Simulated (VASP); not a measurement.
# NbAgO3 (Cmcm) in VASP: a series of runs

Aim: see how the results for NbAgO3 move with the level of theory and the settings. Levels: r2SCAN, PBE+D4. Tasks: electric field gradients.

Program: VASP 6.6.1. These are calculated values, not measurements. Logs are shortened: lines on timing, memory, paths and dates and some standing lists are left out, and cuts for length are marked.

**1. The structure**

It takes space group Cmcm (No. 63, orthorhombic). The conventional cell has a = 7.939 Å, b = 7.995 Å, c = 8.012 Å, α = 90.00°, β = 90.00°, γ = 90.00°. Nb (site symmetry -1) has 6 O at 2.02 to 2.03 Å as nearest neighbours. Around Ag (site symmetry m2m) lie 6 O at 2.44 to 2.78 Å. Around Ag (site symmetry m2m) lie 10 O at 2.59 to 2.93 Å. O (site symmetry 2) is surrounded by 2 Nb at 2.03 Å. O (site symmetry m) has 2 Nb at 2.03 Å as nearest neighbours. O (site symmetry m) has 2 Nb at 2.02 Å as nearest neighbours.

The cell comes from a database or a generator and needn't be the stable form of this composition.

**2. Electric field gradients, r2SCAN**

Contents of POSCAR:

```
NbAgO3
1.0
    3.9695230000     -3.9975380000      0.0000000000
    3.9695230000      3.9975380000      0.0000000000
    0.0000000000      0.0000000000      8.0123200000
Nb Ag O
4 4 12
Direct
    0.5000000000      0.0000000000      0.0000000000
    0.0000000000      0.5000000000      0.0000000000
    0.5000000000      0.0000000000      0.5000000000
    0.0000000000      0.5000000000      0.5000000000
    0.0044330000      0.9955670000      0.7500000000
    0.9955670000      0.0044330000      0.2500000000
    0.5034630000      0.4965370000      0.7500000000
    0.4965370000      0.5034630000      0.2500000000
    0.7060970000      0.7060970000      0.0000000000
    0.7060970000      0.7060970000      0.5000000000
    0.2939030000      0.2939030000      0.0000000000
    0.2939030000      0.2939030000      0.5000000000
    0.7918720000      0.2081280000      0.9693030000
    0.2081280000      0.7918720000      0.0306970000
    0.7918720000      0.2081280000      0.5306970000
    0.2081280000      0.7918720000      0.4693030000
    0.4610540000      0.9771890000      0.7500000000
    0.9771890000      0.4610540000      0.2500000000
    0.5389460000      0.0228110000      0.2500000000
    0.0228110000      0.5389460000      0.7500000000
```

Contents of INCAR.step1:

```
SYSTEM = NbAgO3
PREC = Accurate ; ENCUT = 520
ISMEAR = -1 ; SIGMA = 0.02
LREAL = Auto ; LASPH = .TRUE.
NELM = 80 ; NBANDS = 100
GGA = PE ; ALGO = Normal
EDIFF = 1E-4 ; LWAVE = .TRUE.
LCHARG = .FALSE.
```

Contents of INCAR.step2:

```
SYSTEM = NbAgO3
PREC = Accurate ; ENCUT = 520
EDIFF = 1E-8 ; ISMEAR = -1
SIGMA = 0.02 ; LREAL = Auto
LASPH = .TRUE. ; NELM = 80
ALGO = Normal ; ISIF = 2
LWAVE = .FALSE. ; LCHARG = .FALSE.
METAGGA = R2SCAN ; LMIXTAU = .TRUE.
LEFG = .TRUE. ; NBANDS = 100
ISTART = 1
```

Contents of KPOINTS:

```
Automatic mesh
0
G
  4 4 3
  0 0 0
```

Potentials or basis: VASP PAW PBE potentials, release 64 (Nb_sv, Ag, O).

On the command line:

```bash
$ cat potpaw_PBE.64/Nb_sv/POTCAR potpaw_PBE.64/Ag/POTCAR potpaw_PBE.64/O/POTCAR > POTCAR
$ cp INCAR.step1 INCAR
$ mpirun -np 1 vasp_std > vasp.out
$ cp INCAR.step2 INCAR
$ mpirun -np 1 vasp_std > vasp.out
```

OUTCAR:

```text
SYSTEM = NbAgO3
   PREC = Accurate
   ENCUT = 520
   EDIFF = 1E-8
   ISMEAR = -1
   LREAL = Auto
   LASPH = .TRUE.
   NELM = 80
   ISIF = 2
   METAGGA = R2SCAN
   ISTART = 1

 ion  position               nearest neighbor table
   1  0.500  0.000  0.000-  17 2.02  19 2.02  13 2.03  14 2.03   9 2.03  11 2.03
   2  0.000  0.500  0.000-  18 2.02  20 2.02  13 2.03  14 2.03   9 2.03  11 2.03
   3  0.500  0.000  0.500-  17 2.02  19 2.02  15 2.03  16 2.03  10 2.03  12 2.03
   4  0.000  0.500  0.500-  18 2.02  20 2.02  15 2.03  16 2.03  10 2.03  12 2.03
   5  0.004  0.996  0.750-  13 2.44  15 2.44  17 2.58  20 2.58  14 2.78  16 2.78
   6  0.996  0.004  0.250-  14 2.44  16 2.44  18 2.58  19 2.58  15 2.78  13 2.78
   7  0.503  0.497  0.750-   9 2.59  10 2.59  11 2.59  12 2.59  17 2.72  20 2.72
   8  0.497  0.503  0.250-   9 2.59  10 2.59  11 2.59  12 2.59  18 2.72  19 2.72
   9  0.706  0.706  0.000-   1 2.03   2 2.03   7 2.59   8 2.59
  10  0.706  0.706  0.500-   3 2.03   4 2.03   7 2.59   8 2.59
  11  0.294  0.294  0.000-   1 2.03   2 2.03   7 2.59   8 2.59
  12  0.294  0.294  0.500-   3 2.03   4 2.03   7 2.59   8 2.59
  13  0.792  0.208  0.969-   1 2.03   2 2.03   5 2.44   6 2.78
  14  0.208  0.792  0.031-   1 2.03   2 2.03   6 2.44   5 2.78
  15  0.792  0.208  0.531-   3 2.03   4 2.03   5 2.44   6 2.78
  16  0.208  0.792  0.469-   3 2.03   4 2.03   6 2.44   5 2.78
  17  0.461  0.977  0.750-   1 2.02   3 2.02   5 2.58   7 2.72
  18  0.977  0.461  0.250-   2 2.02   4 2.02   6 2.58   8 2.72
  19  0.539  0.023  0.250-   1 2.02   3 2.02   6 2.58   8 2.72
  20  0.023  0.539  0.750-   2 2.02   4 2.02   5 2.58   7 2.72

  LATTYP: Found a base centered orthorhombic cell.
 ALAT       =     7.9390460000
 B/A-ratio  =     1.0070575230
 C/A-ratio  =     1.0092295724

  Lattice vectors:

 A1 = (   3.9695230000,  -3.9975380000,   0.0000000000)
 A2 = (   3.9695230000,   3.9975380000,   0.0000000000)
 A3 = (   0.0000000000,   0.0000000000,   8.0123200000)

Analysis of symmetry for initial positions (statically):
=====================================================================
 Subroutine PRICEL returns:
 Original cell was already a primitive cell.

 Routine SETGRP: Setting up the symmetry group for a
 base centered orthorhombic supercell.
[... 1590 lines left out ...]

  FORCE on cell =-STRESS in cart. coord.  units (eV):
  Direction    XX          YY          ZZ          XY          YZ          ZX
  --------------------------------------------------------------------------------------
  -------------------------------------------------------------------------------------
  Total      -15.2156151    -15.4703419    -14.8449782      0.0000000      0.0000000      0.0000000
  in kB      -95.8695946    -97.4745615    -93.5343087      0.0000000      0.0000000      0.0000000
  external PRESSURE =     -95.6261550 kB  Pullay stress =       0.0000000 kB

 VOLUME and BASIS-vectors are now :
 -----------------------------------------------------------------------------
  energy-cutoff  :      520.00
  volume of cell :      254.28
      direct lattice vectors                 reciprocal lattice vectors
     3.969523000 -3.997538000  0.000000000     0.125959719 -0.125076985  0.000000000
     3.969523000  3.997538000  0.000000000     0.125959719  0.125076985  0.000000000
     0.000000000  0.000000000  8.012320000     0.000000000  0.000000000  0.124807796

 POSITION                                       TOTAL-FORCE (eV/Angst)
 -----------------------------------------------------------------------------------
      1.98476     -1.99877      0.00000        -0.000000     -0.000000     -0.000000
      1.98476      1.99877      0.00000        -0.000000     -0.000000     -0.000000
      1.98476     -1.99877      4.00616        -0.000000     -0.000000     -0.000000
      1.98476      1.99877      4.00616        -0.000000     -0.000000     -0.000000
      3.96952      3.96210      6.00924        -0.000000     -0.012155     -0.000000
      3.96952     -3.96210      2.00308        -0.000000      0.012155     -0.000000
[... 12 lines left out ...]
      2.22991     -2.06327      2.00308        -0.096839      0.079549     -0.000000
      2.22991      2.06327      6.00924        -0.096839     -0.079549     -0.000000
 -----------------------------------------------------------------------------------
    total drift:                                0.000000      0.000000      0.000000

  FREE ENERGIE OF THE ION-ELECTRON SYSTEM (eV)
  ---------------------------------------------------
  free  energy   TOTEN  =      -297.9700292628 eV

  energy  without entropy=     -297.9700292628  energy(sigma->0) =     -297.97002926

 Electric field gradients (V/A^2)
---------------------------------------------------------------------
 ion       V_xx      V_yy      V_zz      V_xy      V_xz      V_yz
---------------------------------------------------------------------
   1       2.907     6.099    -9.006    -1.090    -1.856     5.348
   2       2.907     6.099    -9.006     1.090     1.856     5.348
   3       2.907     6.099    -9.006    -1.090     1.856    -5.348
   4       2.907     6.099    -9.006     1.090    -1.856    -5.348
   5      49.527   -37.730   -11.797    -0.000     0.000    -0.000
   6      49.527   -37.730   -11.797     0.000     0.000    -0.000
[... 12 lines left out ...]
  19      -4.783    -2.452     7.235    -3.161     0.000    -0.000
  20      -4.783    -2.452     7.235     3.161     0.000     0.000
---------------------------------------------------------------------

 Electric field gradients after diagonalization (V/A^2)
 (convention: |V_zz| > |V_xx| > |V_yy|)
----------------------------------------------------------------------
 ion       V_xx      V_yy      V_zz     asymmetry (V_yy - V_xx)/ V_zz
----------------------------------------------------------------------
   1       8.287     2.572   -10.859       0.526
   2       8.287     2.572   -10.859       0.526
   3       8.287     2.572   -10.859       0.526
   4       8.287     2.572   -10.859       0.526
   5     -37.730   -11.797    49.527       0.524
   6     -37.730   -11.797    49.527       0.524
[... 12 lines left out ...]
  19      -6.987    -0.248     7.235       0.931
  20      -6.987    -0.248     7.235       0.931
----------------------------------------------------------------------

           NMR quadrupolar parameters

 Cq : quadrupolar parameter    Cq=e*Q*V_zz/h
 eta: asymmetry parameters     (V_yy - V_xx)/ V_zz
 Q  : nuclear electric quadrupole moment in mb (millibarn)
----------------------------------------------------------------------
 ion       Cq(MHz)       eta       Q (mb)
----------------------------------------------------------------------
   1      -0.026       0.526       1.000
   2      -0.026       0.526       1.000
   3      -0.026       0.526       1.000
   4      -0.026       0.526       1.000
   5       0.120       0.524       1.000
   6       0.120       0.524       1.000
[... 12 lines left out ...]
  19       0.017       0.931       1.000
  20       0.017       0.931       1.000
----------------------------------------------------------------------
```

OUTCAR.step1:

```text
SYSTEM = NbAgO3
   PREC = Accurate
   ENCUT = 520
   ISMEAR = -1
   LREAL = Auto
   LASPH = .TRUE.
[... 1659 lines left out ...]
      3.96952     -3.96210      2.00308         0.000000      0.000613      0.000000
[... 12 lines left out ...]
      2.22991     -2.06327      2.00308        -0.066789      0.065883     -0.000000
      2.22991      2.06327      6.00924        -0.066789     -0.065883      0.000000
 -----------------------------------------------------------------------------------
    total drift:                                0.000000      0.000000      0.000000

  FREE ENERGIE OF THE ION-ELECTRON SYSTEM (eV)
  ---------------------------------------------------
  free  energy   TOTEN  =      -148.3866962672 eV

  energy  without entropy=     -148.3866962672  energy(sigma->0) =     -148.38669627
```

It took 31 min on 1 thread of Intel Xeon Platinum 8488C (Sapphire Rapids), shared host; peak memory 0.47 GiB.

What came out:

| Item | Value |
| --- | --- |
| Free energy | -297.9700 eV |
| Pressure | -9.6 GPa |
| Largest force | 0.202 eV/Å |
| Band gap on the k mesh | 1.29 eV, direct |

Forces in eV/Å, atoms in the order of the input:
```
Nb   0.000  0.000  0.000
Nb   0.000  0.000  0.000
Nb   0.000  0.000  0.000
Nb   0.000  0.000  0.000
Ag   0.000 -0.012  0.000
Ag   0.000  0.012  0.000
Ag   0.000  0.014  0.000
Ag   0.000 -0.014  0.000
O    0.178  0.000  0.000
O    0.178  0.000  0.000
O   -0.178  0.000  0.000
O   -0.178  0.000  0.000
O    0.000  0.168  0.113
O    0.000 -0.168 -0.113
O    0.000  0.168 -0.113
O    0.000 -0.168  0.113
O    0.097 -0.080  0.000
O    0.097  0.080  0.000
O   -0.097  0.080  0.000
O   -0.097 -0.080  0.000
```

Stress tensor (GPa, compression positive):
```
-9.59  0.00  0.00
 0.00 -9.75  0.00
 0.00  0.00 -9.35
```

Electric field gradients, principal values (V/Å²):
```tsv
atom	Vxx	Vyy	Vzz
1 Nb	2.572	8.287	-10.859
2 Nb	2.572	8.287	-10.859
3 Nb	2.572	8.287	-10.859
4 Nb	2.572	8.287	-10.859
5 Ag	-11.797	-37.730	49.527
6 Ag	-11.797	-37.730	49.527
7 Ag	-15.247	-22.565	37.812
8 Ag	-15.247	-22.565	37.812
9 O	-1.336	-6.885	8.221
10 O	-1.336	-6.885	8.221
11 O	-1.336	-6.885	8.221
12 O	-1.336	-6.885	8.221
13 O	3.877	7.498	-11.375
14 O	3.877	7.498	-11.375
15 O	3.877	7.498	-11.375
16 O	3.877	7.498	-11.375
17 O	-0.248	-6.987	7.235
18 O	-0.248	-6.987	7.235
19 O	-0.248	-6.987	7.235
20 O	-0.248	-6.987	7.235
```

Caveat: the PAW data sets were made with another functional, which shifts forces and pressure a little; an odd mesh through Γ misses points on the zone boundary, where band edges often lie.

(Continued in part 2 of 2.)
